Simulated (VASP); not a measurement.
# BaO (P6_3/mmc) in VASP: settings compared

The runs below take BaO through single point, with HSE(alpha, omega).

Program: VASP 6.6.1. These are calculated values, not measurements. Logs are shortened: lines on timing, memory, paths and dates and some standing lists are left out, and cuts for length are marked.

### Step 1. The crystal as given

Symmetry: P6_3/mmc, No. 194, hexagonal system. Conventional cell: a = 3.819 Å, b = 3.819 Å, c = 6.654 Å, α = 90.00°, β = 90.00°, γ = 120.00°. Around Ba (site symmetry -6m2) lie 6 O at 2.76 Å. O (site symmetry -3m) is surrounded by 6 Ba at 2.76 Å.

The cell comes from a database or a generator and needn't be the stable form of this composition.

### Step 2. Single point, HSE(alpha, omega)

The input, POSCAR:

```
BaO
1.0
    3.8186334614      0.0000000000      0.0000000000
   -1.9093167307      3.3070335853      0.0000000000
    0.0000000000      0.0000000000      6.6541991900
Ba O
2 2
Direct
    0.6666666667      0.3333333333      0.7500000000
    0.3333333333      0.6666666667      0.2500000000
    0.0000000000      0.0000000000      0.0000000000
    0.0000000000      0.0000000000      0.5000000000
```

The input, INCAR.step1:

```
ALGO     = Normal         # electronic algorithm
EDIFF    = 1E-5           # SCF threshold, eV
ENCUT    = 520            # plane-wave cutoff, eV
GGA      = PE             # functional
ISIF     = 2              # what is computed and relaxed
ISMEAR   = -1             # smearing method
LASPH    = T              # aspherical terms in the spheres
LCHARG   = F              # write CHGCAR
LREAL    = F              # projectors in reciprocal space
LWAVE    = T              # write WAVECAR
NELM     = 100            # most SCF steps
PREC     = Accurate       # precision mode
SIGMA    = 0.05           # smearing width, eV
```

The input, INCAR.step2:

```
AEXX     = 0.25           # exact-exchange fraction
ALGO     = Normal         # electronic algorithm
EDIFF    = 1E-6           # SCF threshold, eV
ENCUT    = 520            # plane-wave cutoff, eV
GGA      = PE             # functional
HFSCREEN = 0.1            # screening, 1/A
ISIF     = 2              # what is computed and relaxed
ISMEAR   = -1             # smearing method
ISTART   = 1            
LASPH    = T              # aspherical terms in the spheres
LCHARG   = F              # write CHGCAR
LHFCALC  = T              # exact exchange
LREAL    = F              # projectors in reciprocal space
LWAVE    = F              # write WAVECAR
NELM     = 100            # most SCF steps
PREC     = Accurate       # precision mode
PRECFOCK = Fast         
SIGMA    = 0.05           # smearing width, eV
```

The input, KPOINTS:

```
k-points
0
Gamma
  4 4 2
```

Potentials or basis: VASP PAW PBE potentials, release 64 (Ba_sv, O).

Run with:

```sh
> cat potpaw_PBE.64/Ba_sv/POTCAR potpaw_PBE.64/O/POTCAR > POTCAR
> cp INCAR.step1 INCAR
> mpirun -np 1 vasp_std > vasp.out
> cp INCAR.step2 INCAR
> mpirun -np 1 vasp_std > vasp.out
```

OUTCAR:

```text
AEXX = 0.25
   EDIFF = 1E-6
   ENCUT = 520
   GGA = PE
   HFSCREEN = 0.1
   ISIF = 2
   ISMEAR = -1
   ISTART = 1
   LASPH = T
   LHFCALC = T
   LREAL = F
   NELM = 100
   PREC = Accurate
   PRECFOCK = Fast

 ion  position               nearest neighbor table
   1  0.667  0.333  0.750-   3 2.76   4 2.76   3 2.76   4 2.76   3 2.76   4 2.76   2 3.99   2 3.99
                             2 3.99   2 3.99   2 3.99   2 3.99
   2  0.333  0.667  0.250-   3 2.76   4 2.76   3 2.76   4 2.76   3 2.76   4 2.76   1 3.99   1 3.99
                             1 3.99   1 3.99   1 3.99   1 3.99
   3  0.000  0.000  0.000-   1 2.76   2 2.76   2 2.76   1 2.76   1 2.76   2 2.76
   4  0.000  0.000  0.500-   1 2.76   2 2.76   2 2.76   1 2.76   1 2.76   2 2.76

  LATTYP: Found a hexagonal cell.
 ALAT       =     3.8186334614
 C/A-ratio  =     1.7425603314

  Lattice vectors:

 A1 = (   3.8186334614,   0.0000000000,   0.0000000000)
 A2 = (  -1.9093167307,   3.3070335853,   0.0000000000)
 A3 = (   0.0000000000,   0.0000000000,   6.6541991900)

Analysis of symmetry for initial positions (statically):
=====================================================================
 Subroutine PRICEL returns:
 Original cell was already a primitive cell.

 Routine SETGRP: Setting up the symmetry group for a
 hexagonal supercell.

 Subroutine GETGRP returns: Found 24 space group operations
 (whereof 12 operations were pure point group operations)
 out of a pool of 24 trial point group operations.

The static configuration has the point symmetry D_3d.
 The point group associated with its full space group is D_6h.

Analysis of symmetry for dynamics (positions and initial velocities):
=====================================================================
 Subroutine PRICEL returns:
 Original cell was already a primitive cell.

 Routine SETGRP: Setting up the symmetry group for a
 hexagonal supercell.

 Subroutine GETGRP returns: Found 24 space group operations
 (whereof 12 operations were pure point group operations)
 out of a pool of 24 trial point group operations.

The dynamic configuration has the point symmetry D_3d.
 The point group associated with its full space group is D_6h.
[... 86 lines left out ...]
   EDIFF  = 0.1E-05   stopping-criterion for ELM
   LREAL  =      F    real-space projection
   EDIFFG = 0.1E-04   stopping-criterion for IOM
   NSW    =      0    number of steps for IOM
   IBRION =     -1    ionic relax: 0-MD 1-quasi-New 2-CG
   NFREE  =      0    steps in history (QN), initial steepest desc. (CG)
   ISIF   =      2    stress and relaxation
   ISYM   =      3    0-nonsym 1-usesym 2-fastsym
   POTIM  = 0.5000    time-step for ionic-motion
   TEBEG  =    0.0;   TEEND  =   0.0 temperature during run
   PSTRESS=    0.0 pullay stress
   NELECT =      32.0000    total number of electrons
   NUPDOWN=      -1.0000    fix difference up-down
   EMIN   =  10.00;   EMAX   =-10.00  energy-range for DOS
   EFERMI =   0.00;   METHOD = LEGACY
   ISMEAR =    -1;   SIGMA  =   0.05  broadening in eV -4-tet -1-fermi 0-gaus
   EFERMI_NEDOS =   21; number of points for ismear=-14 and -15
   IALGO  =     38    algorithm
   IMIX   =      1    mixing-type and parameters
     AMIX     =   0.40;   BMIX     =  1.00
     AMIX_MAG =   1.60;   BMIX_MAG =  1.00
  volume/ion in A,a.u.               =      21.01       141.77
  Fermi-wavevector in a.u.,A,eV,Ry     =   1.186617  2.242382 19.157830  1.408061
  Thomas-Fermi vector in A             =   2.322786
   LORBIT       =      0    0 simple, 1 ext, 2 COOP (PROOUT), +10 PAW based schemes
   GGA     = PE    functional components
   LHFCALC =     T    Hartree Fock is set to
   PRECFOCK=fast      Normal, Fast or Accurate (Low or Medium for compatibility)
   ENCUT4O =  -1.0   cutoff for four orbital integrals eV
   NKREDX  =     1    reduce k-point grid by
   NKREDY  =     1    reduce k-point grid by
   NKREDZ  =     1    reduce k-point grid by
   AEXX    =    0.2500 exact exchange contribution
   HFSCREEN=    0.1000 screening length (either q_TF or 0.3 A-1)
   HFSCREENC=   0.1000 screening length for correlation (either q_TF or 0.3 A-1)
   ENCUTFOCK=  -1.0 apply spherical cutoff to Coloumb kernel
   IVDW    =     0    specifies the selected vdW correction
   LEPSILON=     F    determine dielectric tensor
   LRPA    =     F    only Hartree local field effects (RPA)
 non-spin polarized calculation
  energy-cutoff  :      520.00
  volume of cell :       84.03
 maximum number of plane-waves:      2275
  NGX = 16; NGY = 16; NGZ = 28

 number of electron      32.0000006 magnetization

 Free energy of the ion-electron system (eV)
  ---------------------------------------------------
  ext. energy  EPLUGINS =         0.00000000
  ---------------------------------------------------
  free energy    TOTEN  =       -28.24231766 eV

  energy without entropy =      -28.24231766  energy(sigma->0) =      -28.24231766

 E-fermi :   2.0138     XC(G=0):  -7.8132

 val. band max:        0.9018283556   @ k =   0.0000   0.0000   0.0000
 cond. band min:       4.9245684585   @ k =   0.5000   0.0000   0.0000
 fundamental gap:      4.0227401029
 Fermi energy:         2.0137519554

 k-point     1 :       0.0000    0.0000    0.0000
  band No.  band energies     occupation
      1     -26.6971      2.00000
      2     -26.4501      2.00000
      3     -16.4477      2.00000
      4     -15.7387      2.00000
      5     -10.1347      2.00000
      6     -10.0895      2.00000
[... 173 lines left out ...]
     19       8.3245      0.00000
     20       8.3245      0.00000

------------------------ aborting loop because EDIFF is reached ----------------------------------------

  FORCE on cell =-STRESS in cart. coord.  units (eV):
  Direction    XX          YY          ZZ          XY          YZ          ZX
  --------------------------------------------------------------------------------------
  -------------------------------------------------------------------------------------
  Total       -0.2528876     -0.2528876     -0.3122967      0.0000000      0.0000000      0.0000000
  in kB       -4.8216503     -4.8216503     -5.9543671      0.0000000      0.0000000      0.0000000
  external PRESSURE =      -5.1992226 kB  Pullay stress =       0.0000000 kB

 VOLUME and BASIS-vectors are now :
 -----------------------------------------------------------------------------
  energy-cutoff  :      520.00
  volume of cell :       84.03
      direct lattice vectors                 reciprocal lattice vectors
     3.818633461  0.000000000  0.000000000     0.261873786  0.151192901  0.000000000
    -1.909316731  3.307033585  0.000000000     0.000000000  0.302385801  0.000000000
     0.000000000  0.000000000  6.654199190     0.000000000  0.000000000  0.150281044

 POSITION                                       TOTAL-FORCE (eV/Angst)
 -----------------------------------------------------------------------------------
      1.90932      1.10234      4.99065        -0.000000     -0.000000      0.000000
     -0.00000      2.20469      1.66355         0.000000      0.000000     -0.000000
      0.00000      0.00000      0.00000         0.000000      0.000000      0.000000
      0.00000      0.00000      3.32710         0.000000      0.000000      0.000000
 -----------------------------------------------------------------------------------
    total drift:                                0.000000     -0.000000     -0.000001

  FREE ENERGIE OF THE ION-ELECTRON SYSTEM (eV)
  ---------------------------------------------------
  free  energy   TOTEN  =       -28.2423176561 eV

  energy  without entropy=      -28.2423176560  energy(sigma->0) =      -28.24231766
```

OUTCAR.step1:

```text
EDIFF = 1E-5
   ENCUT = 520
   GGA = PE
   ISIF = 2
[... 399 lines left out ...]
      1.90932      1.10234      4.99065         0.000000     -0.000000      0.000000
     -0.00000      2.20469      1.66355         0.000000     -0.000000      0.000000
      0.00000      0.00000      0.00000        -0.000000      0.000000      0.000000
      0.00000      0.00000      3.32710        -0.000000      0.000000      0.000000
 -----------------------------------------------------------------------------------
    total drift:                               -0.000000      0.000000     -0.000000

  FREE ENERGIE OF THE ION-ELECTRON SYSTEM (eV)
  ---------------------------------------------------
  free  energy   TOTEN  =       -23.4985825981 eV

  energy  without entropy=      -23.4985825980  energy(sigma->0) =      -23.49858260
```

OSZICAR.step1:

```text
N       E                     dE             d eps       ncg     rms          rms(c)
DAV:   1     0.217594664213E+03    0.21759E+03   -0.15577E+04   320   0.147E+03
DAV:   2    -0.171969319089E+02   -0.23479E+03   -0.22436E+03   520   0.282E+02
DAV:   3    -0.285756718638E+02   -0.11379E+02   -0.11318E+02   396   0.680E+01
DAV:   4    -0.288190772882E+02   -0.24341E+00   -0.24294E+00   480   0.871E+00
DAV:   5    -0.288219980890E+02   -0.29208E-02   -0.29207E-02   372   0.922E-01    0.136E+01
DAV:   6    -0.237989602532E+02    0.50230E+01   -0.34941E+01   340   0.329E+01    0.910E+00
DAV:   7    -0.235347910991E+02    0.26417E+00   -0.32659E+00   360   0.112E+01    0.343E+00
DAV:   8    -0.234914058161E+02    0.43385E-01   -0.29381E-01   364   0.398E+00    0.115E+00
DAV:   9    -0.234957914527E+02   -0.43856E-02   -0.58268E-02   424   0.159E+00    0.257E-01
DAV:  10    -0.234988504821E+02   -0.30590E-02   -0.99088E-03   384   0.636E-01    0.168E-01
DAV:  11    -0.234985438084E+02    0.30667E-03   -0.41228E-03   396   0.356E-01    0.150E-02
DAV:  12    -0.234985827902E+02   -0.38982E-04   -0.24602E-04   380   0.919E-02    0.191E-02
DAV:  13    -0.234985825981E+02    0.19218E-06   -0.80167E-06   256   0.211E-02
   1 F= -.23498583E+02 E0= -.23498583E+02  d E =-.413161E-10
```

Run time: 3.9 min. Hardware: 1 thread of Intel Xeon Platinum 8559C (Emerald Rapids), shared host; peak memory 0.3 GiB.

What came out:

| Quantity | Value |
| --- | --- |
| Free energy | -28.2423 eV |
| Pressure | -0.5 GPa |
| Band gap on the k mesh | 4.02 eV, indirect (least direct gap 4.11 eV) |

Stress tensor (GPa, compression positive):
```
-0.48  0.00  0.00
 0.00 -0.48  0.00
 0.00  0.00 -0.60
```

Levels at points of the mesh, in eV from the valence-band top:
| k point | band 12 | band 13 | band 14 | band 15 | band 16 | band 17 | band 18 | band 19 | band 20 |
| --- | --- | --- | --- | --- | --- | --- | --- | --- | --- |
| (0.00, 0.00, 0.00) | -1.07 | -1.07 | -0.95 | -0.95 | 0.00 | 4.79 | 5.64 | 5.85 | 6.91 |
| (0.50, 0.00, 0.00) | -1.56 | -1.25 | -0.75 | -0.31 | -0.08 | 4.02 | 6.56 | 6.73 | 8.93 |
| (0.00, 0.00, 0.50) | -1.30 | -1.04 | -1.04 | -1.04 | -1.04 | 5.74 | 5.74 | 7.29 | 7.29 |
| (0.50, 0.00, 0.50) | -1.19 | -1.15 | -1.15 | -0.93 | -0.93 | 5.38 | 5.38 | 7.23 | 7.23 |

Caveat: the k mesh is coarse (spacing up to 0.47 Å⁻¹), so the values aren't converged, least of all with exact exchange; the PAW data sets were made with another functional, which shifts forces and pressure a little; spin-orbit coupling is left out, which moves the levels of the heavy elements. A k mesh can miss the band edges.

(Part 1 of 2 ends here.)
